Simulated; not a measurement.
This input for LaB2C2 was spoiled on purpose:

```yaml
crystal:
  lattice:
    - [3.8321581684, 0.0, 0.0]
    - [0.0, 3.8321581684, 0.0]
    - [0.0, 0.0, 8.0033805009]
  atoms:
    - { symbol: La, position: [0.0, 0.0, 0.75] }
    - { symbol: La, position: [0.0, 0.0, 0.25] }
    - { symbol: B, position: [0.5, 0.2174452317, 0.0] }
    - { symbol: B, position: [0.2174452317, 0.5, 0.5] }
    - { symbol: B, position: [0.5, 0.7825547683, 0.0] }
    - { symbol: B, position: [0.7825547683, 0.5, 0.5] }
    - { symbol: C, position: [0.1859564895, 0.5, 0.0] }
    - { symbol: C, position: [0.5, 0.8140435105, 0.5] }
    - { symbol: C, position: [0.8140435105, 0.5, 0.0] }
    - { symbol: C, position: [0.5, 0.1859564895, 0.5] }
basis:
  ecutwfc: 420
  ecutrho_ratio: 4
kpoints:
  mp_grid: { grid: [6, 6, 4] }
hamiltonian:
  xc: gga
  pseudopotentials: { kind: paw, paw: { folder: soft_1 } }
scf:
  occupations: { method: gaussian, width: 0.05 }
  max_iter: 75
output:
  forces: true
  stress: true
```

Launched as:
```sh
dft run input.yaml --threads 4 --pin off --max-ram 8192MiB --backend cpu --events-out ev --progress --plain --runs-dir out
```

Task: What is wrong with it?

Result: An unknown functional. Against the sound input: hamiltonian.xc: "pbe" → "gga" (the cap on iterations is only a precaution).

What the program printed:

```
Error: YAML parse error: error: line 23 column 7: hamiltonian.xc: unknown variant `gga`, expected one of `lda`, `lda-pw`, `pw92`, `pbe`, `pbesol`, `rpbe`, `revpbe`, `blyp`, `pbe0`, `revpbe0`, `b3lyp`, `b3lyp5`, `hse06`, `wpbeh`, `hiss`, `lc_wpbe`, `cam_b3lyp`, `hf`, `r2scan`, `r2scanh`, `r2scan0`, `r2scan50`
  --> <input>:23:7
   |
```

The input was refused before any iteration. Run time: 0.07 s on 4 threads of AMD EPYC (Zen 3) (shared host), peak memory 0.026 GiB. The run before the change (PBE, 420 eV, 6×6×4 mesh) gave:

| run | P (GPa) | gap on the mesh (eV) | cell moment (μB) | largest force component (eV/Å) |
| --- | --- | --- | --- | --- |
| sound | 0.0 | metal | – | 0.003 |

The chain of runs began from a cell as deposited in COD, expanded in volume.
